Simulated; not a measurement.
**KF: from supercell energies to defect levels (Mn on the K site)**

Computed with DFT PBE, scalar-relativistic, plane waves, PAW. Run with 420 eV cutoff, 2×2×2 k-mesh, shifted by half a step, Gaussian smearing of 0.01 eV, collinear spin.

Host crystal, relaxed:

```yaml
crystal:
  lattice:
    - [0.00000, 2.71033, 2.71033]
    - [2.71033, 0.00000, 2.71033]
    - [2.71033, 2.71033, 0.00000]
  atoms:
    - { symbol: K, position: [0.00000, 0.00000, 0.00000] }
    - { symbol: F, position: [0.50000, 0.50000, 0.50000] }
```

The Mn on the K site was set at (0.000, 0.000, 0.000) of the host cell, in a supercell of 32 sites (637 Å³), relaxed at fixed cell in each charge q. The host's Kohn–Sham gap is 5.96 eV and its static dielectric constant 6.5 (mean). For each charge: the supercell's free energy over the neutral one with q electrons exchanged at the valence band top, F(q) − F(0) + qE_v; the image-charge term; and the term that aligns the potential far from the defect with the host's.

```csv
q,F(q) − F(0) + qE_v (eV),image charge (eV),alignment (eV)
+1,-6.032,0.370,-0.141
0,0.000,0.000,0.000
-1,5.188,0.370,-0.160
```

Add the terms and find the levels between neighbouring charges, ε(q/q′) = [A(q′) − A(q)]/(q − q′), with and without the two corrections.

A(q): -5.804 eV for +1, 0.000 eV for 0, 5.398 eV for -1.
```
 level corrected (eV over E_v) uncorrected (eV)
(+1/0)                     5.80              6.03
(0/-1)                     5.40              5.19
```

As a check, a point charge in a simple cubic cell of this volume has q²αe²/(2εL) = 0.363 q² eV (e² = 14.40 eV Å, α = 2.837, L = 8.60 Å); the shape of the real cell can change it somewhat. The term grows as q², so it pushes donor levels down and acceptor levels up. The program doubts the alignment for q = +1, -1, so levels beside it are uncertain by about that term.

Which of these charges is lowest with the Fermi level at the valence band top, at mid-gap and at the conduction band bottom?

The line A(q) + qE_F that lies lowest gives the charge: +1 at E_F = 0.00 eV, +1 at E_F = 2.98 eV, -1 at E_F = 5.96 eV. The level (+1/0) lies above (0/-1), so charge 0 is never the lowest: a negative-U pattern, with a direct (+1/-1) level at 5.60 eV. Charges beyond those computed could lie lower near the band edges.

The neutral defect forms at 4.78 eV with atoms taken from and returned to the elements. What are the formation energies at those three Fermi levels, and what share of sites would hold the defect at 1200 K with E_F at mid-gap, if the host still stood at that temperature?

E_f = E_f(0) + A(q) + qE_F = -1.03, 1.95, 4.21 eV. In the dilute limit the share is exp(−E_f/k_BT) = exp(−1.952/0.1034) = 6.3×10⁻⁹, leaving out degeneracy and vibrational entropy. A negative value marks a Fermi level that can't be reached at these chemical potentials: the defect would form first and pull it back. Both elements stand at their elemental potentials, a limit that the host or competing compounds often put out of reach. The small cell and the narrow Kohn–Sham gap leave errors of tenths of an eV or more, which change the share by orders of magnitude.

Cost: 7 of the runs behind this took 3.8 s to 1.9 min of wall time each (median 62 s), on 1 to 10 threads of Arm Neoverse V1 or Intel Xeon Platinum 8259CL (Skylake/Cascade Lake), where recorded. Among them: PBE single point, 7.1 s on 4 threads; PBE relaxation (3 runs), 62 s to 1.9 min each on 4 threads. Launch command of the longest: `dft run input.yaml --threads 4 --pin off --max-ram 6144MiB --backend cpu --events-out ev --progress --plain --runs-dir out`. The times give a sense of scale, and aren't a controlled comparison. Some machines were shared with other jobs. The program was a development build.
